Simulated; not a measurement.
# MnRh (Pm-3m): a series of runs, part 2 of 2

Earlier steps stand in the parts before.

## (10) Phonons, PBE, collinear spin, ferromagnetic start

The input, input.yaml:

```yaml
crystal:
  lattice:
    - [3.044, 0.0, 0.0]
    - [0.0, 3.044, 0.0]
    - [0.0, 0.0, 3.044]
  atoms:
    - { symbol: Rh, position: [0.5, 0.5, 0.5], spin: 0.6 }
    - { symbol: Mn, position: [0.0, 0.0, 0.0], spin: 4.0 }
hamiltonian:
  xc: pbe
  pseudopotentials: { kind: paw }
magnetization:
  spin_polarized: true
kpoints:
  mp_grid: { grid: [8, 8, 8] }
scf:
  occupations: { method: fermi_dirac, width: 0.05 }
phonons:
  method: dfpt
  qmesh: [2, 2, 2]
  temperatures: { t_max: 1000, t_step: 100 }
  qpath:
    path:
      - [[0.0, 0.0, 0.0], [0.0, 0.5, 0.0], [0.5, 0.5, 0.0], [0.0, 0.0, 0.0], [0.5, 0.5, 0.5], [0.0, 0.5, 0.0]]
      - [[0.5, 0.5, 0.0], [0.5, 0.5, 0.5]]
    npoints: 8
```

Potentials or basis: built-in PAW.

The run is started by

```bash
$ dft run input.yaml --threads 2 --pin off --max-ram 5632MiB --backend cpu --events-out ev --progress --plain --runs-dir out
```

Standard output:

```text
Warning: RAYON_NUM_THREADS=2 ignored (pool sized by the plan → 2); use --threads N
Engine: dft, x86_64-unknown-linux-gnu
Pseudopotentials: kind: paw
Pseudopotential: Rh, paw, valence charge 17, recommended cutoff 420 eV (normal), Rh.paw
Pseudopotential: Mn, paw, valence charge 15, recommended cutoff 420 eV (normal), Mn.paw
Functional definition: PBE
  parameter kappa = 0.804
  parameter beta = 0.06672455060314922
  exchange = pbe_x(kappa = kappa, mu = beta*pi^2/3)
  correlation = pbe_c(beta = beta)
Crystal: 2 atoms, lattice volume = 28.206 Å³
Basis set: ecut = 420 eV, 515 PW (Γ), exchange–correlation on 48×48×48 points (8 copies of the dense FFT grid, shifted against one another)
Bands: 23, of which v1, the nominal top of the filled ones, is band 16 counted from 1 (15 counted from 0)
Symmetry: 48 space group operations
[... 74 lines left out ...]
  k-point 1 ↑: bands = ["-62.5292", "-60.1347", "-31.2538", "-31.2467", "-31.2467", "-28.0002", "-27.9830", "-27.9830", "10.8084", "13.2467", "13.2843", "15.7256", "15.7256", "15.8228", "17.0621", "17.3008", "18.2821", "18.2821", "18.5054", "25.4794", "27.5724", "27.5724", "33.7570"]
  k-point 2 ↑: bands = ["-62.5275", "-60.1329", "-31.2674", "-31.2430", "-31.2430", "-28.0419", "-27.9833", "-27.9833", "11.6456", "13.6440", "13.7137", "15.7568", "15.7568", "16.0998", "16.5810", "17.4877", "17.5392", "17.5392", "18.1763", "22.9003", "29.2873", "29.2873", "33.1659"]
  k-point 34 ↓: bands = ["-59.6304", "-58.6735", "-27.5846", "-27.5846", "-27.5846", "-27.5162", "-27.5162", "-27.5162", "14.6804", "14.6804", "14.6804", "17.5794", "17.5794", "17.5794", "18.7999", "18.7999", "21.0476", "21.0476", "27.4491", "27.4491", "27.4491", "27.5421", "28.3497"]
--- Phonons (Γ-DFPT): 2 representative perturbations + reference (Σ response iterations 6) ---
  ASR residual: 1.676e-4 → 0.000e0 eV/Å²; symmetrization residual: 3.161e-6 eV/Å²
  ASR residual per site (eV/Å²): 4.12e-5 1.68e-4
  Γ frequencies (cm⁻¹): 0.00 0.00 0.00 207.53 207.53 207.53
--- Phonons (arbitrary-q DFPT): 4 irreducible q on the 2×2×2 mesh ---
  q = [0.0000, 0.0000, 0.0000] (star 1, of the zone-centre solve; hermiticity 1.11e-6, symmetrization 7.54e-13): -0.00 -0.00 0.00 207.53 207.53 207.53
  q = [0.0000, 0.0000, -0.5000] (star 3, 4 solved perturbations in 400 linear systems a pass and spin channel, the states on 125 of 512 k-point pairs; hermiticity 1.72e-13, symmetrization 6.35e-13): 134.51 134.51 156.62 181.64 181.64 268.37
  q = [0.0000, -0.5000, -0.5000] (star 3, 4 solved perturbations in 400 linear systems a pass and spin channel, the states on 125 of 512 k-point pairs; hermiticity 3.76e-7, symmetrization 1.53e-13): 125.43 125.43 155.87 185.97 250.27 250.27
  q = [-0.5000, -0.5000, -0.5000] (star 1, 2 solved perturbations on 75 of 512 k-point pairs; hermiticity 7.84e-13, symmetrization 2.05e-12): 175.19 175.19 175.19 213.28 213.28 213.28
  sum rule: each row above includes the acoustic sum rule's correction from the zone centre's row sums; it moved no ω² by more than (0.91 cm⁻¹)²
  mesh force constants: q→R imaginary residual 2.05e-17; ASR residual 1.676e-4 → 0.000e0 eV/Å²; symmetrization residual 1.243e-14 eV/Å²
  interpolated dispersion: 50 rows × 6 modes
  density of states and harmonic sums: on the 20×20×20 q-mesh, interpolated from the force constants of a 2×2×2 supercell (no non-analytic term)
  largest difference from the sums on the solved wave vectors: F 7.38e-2 eV, S 1.06e-4 and C_V 3.23e-5 eV/K
  zero-point energy: 0.065346 eV/cell   skipped modes (ω ≤ 0): 3   left out of the sums: 6.25e-5 of the cell's modes: C_V's classical limit lies that fraction below 3 k_B per atom; for a crystal, a wire or a layer, F and S can be off by more, and a phonons.interpolated_qmesh denser along its periods is the remedy for the sampling
```

phbands.tsv:

```text
# q_distance	omega_0_inv_cm	omega_1_inv_cm	omega_2_inv_cm	omega_3_inv_cm	omega_4_inv_cm	omega_5_inv_cm	omega_0_thz	omega_1_thz	omega_2_thz	omega_3_thz	omega_4_thz	omega_5_thz
# format = dft-phbands/1
[... 51 lines left out ...]
7.544857	164.223103	164.223103	172.492766	209.506368	222.555418	222.555418	4.923285	4.923285	5.171203	6.280843	6.672044	6.672044
7.673864	171.908478	171.908478	174.489825	212.308503	216.126507	216.126507	5.153687	5.153687	5.231073	6.364849	6.479310	6.479310
7.802872	175.185699	175.185699	175.185699	213.283749	213.283749	213.283749	5.251935	5.251935	5.251935	6.394086	6.394086	6.394086
```

It took 3.3 min on 2 threads of Intel Xeon at 2.50GHz (Skylake/Cascade Lake), shared host; peak memory 0.8 GiB.

What came out:

* Free energy: -10302.0496 eV
* Band gap on the k mesh: none (metal or under the smearing width)
* Net moment: 4.14 μB per cell
* Absolute moment: 4.21 μB per cell
* Site moments: Rh +0.57; Mn +3.48 μB
* Highest phonon frequency: 268 cm⁻¹

Levels at points of the mesh, in eV from the Fermi level:
Spin up:
| k point | band 15 | band 16 | band 17 | band 18 | band 19 | band 20 | band 21 | band 22 |
| --- | --- | --- | --- | --- | --- | --- | --- | --- |
| (0.00, 0.00, 0.00) | -1.14 | -1.14 | 0.25 | 0.25 | 0.25 | 8.53 | 8.53 | 8.53 |
| (0.00, 0.00, -0.50) | -2.10 | -2.10 | -1.52 | -1.01 | -0.24 | 0.95 | 14.09 | 15.42 |
| (0.00, -0.50, -0.50) | -0.96 | -0.38 | 0.51 | 0.51 | 0.53 | 0.53 | 7.05 | 7.74 |
| (-0.50, -0.50, -0.50) | -1.20 | -1.20 | -0.31 | -0.31 | 7.67 | 7.97 | 7.97 | 7.97 |
Spin down:
```
              k point  band 10  band 11  band 12  band 13  band 14  band 15  band 16  band 17  band 18  band 19
   (0.00, 0.00, 0.00)    -4.19    -4.19    -1.44    -1.44    -1.44     1.67     1.67     2.58     2.58     2.58
  (0.00, 0.00, -0.50)    -3.20    -3.03    -1.92    -1.92    -0.76     0.04     0.85     0.85     1.59     1.70
 (0.00, -0.50, -0.50)    -4.05    -2.73    -2.73     0.36     0.88     0.88     0.91     1.89     2.63     2.87
(-0.50, -0.50, -0.50)    -3.69    -3.69    -0.79    -0.79    -0.79     0.43     0.43     2.68     2.68     9.08
```

Phonon frequencies in cm⁻¹ (negative: imaginary):
| q point | frequencies |
| --- | --- |
| (0.000, 0.000, 0.000) | 0 0 0 208 208 208 |
| (0.000, 0.000, -0.500) | 135 135 157 182 182 268 |
| (0.000, -0.500, -0.500) | 125 125 156 186 250 250 |
| (-0.500, -0.500, -0.500) | 175 175 175 213 213 213 |

Caveat: the q mesh is small, so phonon branches between its points and thermal values are rough; some levels weren't fully converged.
